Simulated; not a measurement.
The calculation used DFT PBE, scalar-relativistic, plane waves, PAW.

Plane waves to 420 eV, a k mesh through Γ of 10×10×6 on the computed 4-atom cell and Gaussian smearing (0.05 eV); no spin polarisation.

```
Mg Ge P
1.0
     3.76895    0.00000    0.00000
     0.00000    3.72125    0.00327
     0.00000    0.00502    5.91940
Mg Ge P
1 1 2
Direct
  0.00000 0.98331 0.01440
  0.50000 0.52254 0.51646
  0.00000 0.53569 0.25109
  0.50000 0.95846 0.71805
```

Question: Is this geometry at equilibrium? Which atom feels the largest force?

Answer: It isn't. Atom 2 (Ge) feels (0.00, -4.14, -4.42) eV/Å, 6.054 eV/Å in size.

Question: Give all forces and the stress.

Answer:
```json
{"atom": "Mg1", "Fx": "0.000", "Fy": "2.235", "Fz": "-2.065"}
{"atom": "Ge2", "Fx": "0.000", "Fy": "-4.140", "Fz": "-4.418"}
{"atom": "P3", "Fx": "0.000", "Fy": "-2.518", "Fz": "2.896"}
{"atom": "P4", "Fx": "0.000", "Fy": "4.424", "Fz": "3.586"}
```
Stress (GPa, compression positive):
```
 0.61  0.00  0.00
 0.00 21.71  4.03
 0.00  4.03 10.51
```

Cost: the PBE single point behind this (4 atoms in its input) took 65 s of wall time on one thread (processor not recorded). The command was `dft run input.yaml --threads 1 --pin off --max-ram 1331MiB --backend cpu --events-out ev --progress --plain --runs-dir out`. The program was a development build.
